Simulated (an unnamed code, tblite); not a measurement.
## A script for CdH$_{2}$O$_{2}$ (GFN2-xTB)

These are simulated results from tblite 0.8.0, not measurements. The cell began as a database structure and was relaxed with r2SCAN+rVV10 in plane waves (unnamed code). It may be hypothetical. All runs are without spin polarisation.

Space group P-3m1 (No. 164), trigonal; conventional cell a = 3.502 Å, c = 4.569 Å, 9.71 Å³ an atom. Cd is surrounded by 6 O at 2.30 Å; H is surrounded by 1 O at 0.97 Å; O is surrounded by 1 H at 0.97 Å and 3 Cd at 2.30 Å.

tblite solves periodic systems at the zone centre alone, so the script builds a cluster of 3×3×2 conventional cells (90 atoms), which folds in a coarse mesh of k points.

Input script:

```python
import json
from ase import Atoms
from ase.build import make_supercell
from ase.units import Bohr, GPa, Hartree
from tblite.interface import Calculator

atoms = Atoms(['Cd', 'H', 'H', 'O', 'O'],
              cell=[[3.02972474, -1.75097012, 0.13726814], [3.02972474, 1.75097012, 0.13726814], [-0.20704588, 0.0, 4.56444781]],
              scaled_positions=[[0.063228, 0.936772, 0.0], [0.396555466, 0.270099466, 0.546868934], [0.729900534, 0.603444534, 0.453131066], [0.39655383, 0.27009783, 0.758206137], [0.72990217, 0.60344617, 0.241793863]],
              pbc=True)
cluster = make_supercell(atoms, [[0, 3, 0], [-3, 0, 0], [0, 0, 2]])
calc = Calculator('GFN2-xTB', cluster.numbers, cluster.positions / Bohr, lattice=cluster.cell[:] / Bohr, periodic=cluster.pbc)
calc.set('temperature', 0.02 / Hartree)
calc.set('max-iter', 150)
res = calc.singlepoint()
levels = res.get('orbital-energies') * Hartree
nv = round(res.get('orbital-occupations').sum() / 2)
cells = len(cluster) // len(atoms)
out = {'energy_per_cell': res.get('energy') * Hartree / cells, 'homo': levels[nv - 1], 'lumo': levels[nv],
       'stress': (-res.get('virial') * Hartree / cluster.get_volume() / GPa).tolist(), 'charges': res.get('charges')[:len(atoms)].tolist(), 'electrons': 2 * nv / cells}
json.dump(out, open('results.json', 'w'))
for key, value in out.items():
    print(key, value)
```

Command: `python run.py`.

The log:

```
------------------------------------------------------------
  cycle        total energy    energy error   density error
------------------------------------------------------------
      1     -167.8333479983  -1.6850468E+02   3.8706795E-01
      2     -175.5001079038  -7.6667599E+00   2.4217267E-01
      3     -176.4101734184  -9.1006551E-01   2.7183313E-01
      4     -169.7723691953   6.6378042E+00   5.4861919E-01
      5     -176.4228562534  -6.6504871E+00   7.6071377E-03
      6     -176.4024971472   2.0359106E-02   3.6524714E-02
      7     -176.4238553623  -2.1358215E-02   2.7125860E-03
      8     -176.4238130607   4.2301671E-05   3.2037986E-03
      9     -176.4240368837  -2.2382308E-04   3.7422324E-04
     10     -176.4240337561   3.1276851E-06   4.8495355E-04
     11     -176.4240370119  -3.2558552E-06   8.3703020E-05
     12     -176.4240371004  -8.8480760E-08   7.4882348E-05
     13     -176.4240370996   8.3858254E-10   6.6019947E-05
     14     -176.4240371581  -5.8498188E-08   7.8230643E-06
------------------------------------------------------------

energy_per_cell -266.7079210602907
homo -13.639795484568097
lumo -12.604884091602587
stress [[1.4102281528066423, 3.071003177820881e-08, -0.18581339716907572], [3.07100318378469e-08, 1.4030212798023474, -7.668809394199261e-07], [-0.18581339716907586, -7.668809394383071e-07, 5.529623197199569]]
charges [0.5199834037078646, 0.30342219727169617, 0.3034215763740098, -0.5634137107389268, -0.5634143423488238]
electrons 16.0
```

The cycle table is in hartree for the whole cluster, and the lines after it are in eV (the energy for one cell). The printed stress is in GPa and positive in compression, and the pressure is its mean diagonal.

GFN2-xTB gives a gap of 1.03 eV. On the same cell, plane-wave PBE (unnamed code, 12×12×6 k points and the special points) gives a gap of 1.78 eV and r2SCAN a gap of 2.31 eV; on shared hosts these took about 13 and 31 core-seconds on the 5-atom cell. Semilocal gaps usually lie below measured ones. xTB was fitted to molecules, so gaps, charges and pressures of solids can be far off, and the gap also depends on the size of the cluster.

The same script was run on cells scaled at fixed shape and fractional coordinates:

```tsv
volume (Å³/atom)	energy (meV/atom)	pressure (GPa, positive in compression)	gap (eV)
8.54	50.3	11.91	1.55
9.12	17.0	6.76	1.27
9.71	0.0	2.78	1.03
10.29	-3.9	-0.54	0.83
10.87	3.7	-3.51	0.64
```

A Birch-Murnaghan fit puts the minimum at 10.17 Å³/atom, 4.8 % above the given cell, with a bulk modulus of 55.5 GPa at fixed shape.

xTB was fitted mostly to molecules, and a small cluster samples few k points, so gaps, pressures and kinks along a curve can be far from a solid's.

Spin-orbit coupling is left out.
